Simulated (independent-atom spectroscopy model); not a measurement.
# Electron backscattering and penetration of LiEuH₃

Material: LiEuH₃, density 4.95 g/cm³ (from a cell in the Crystallography Open Database). Simulated by single-scattering Monte Carlo in a thick homogeneous target (6000 tracks per energy, so values carry statistical noise): Dirac partial-wave elastic cross sections of free atoms and continuous slowing down by the Joy-Luo formula, without straggling or secondary electrons. Tracks are followed down to 3 % of the beam energy or 100 eV, whichever is larger.

Beam tilt 45° from the normal.

```
beam (keV)  backscatter coefficient  mean exit energy / beam energy  depth holding 99 % of tracks (nm)  median deposition depth (nm)  radius holding 90 % of exits (nm)
         2                     0.45                            0.73                                 59                            14                                 30
        10                     0.49                            0.77                                600                           160                                330
        30                     0.52                            0.79                               3500                           930                               1900
```

Run: 1.2 s of CPU time on 1 thread of Intel(R) Xeon(R) Processor @ 2.60GHz (shared host), peak memory 0.87 GiB.
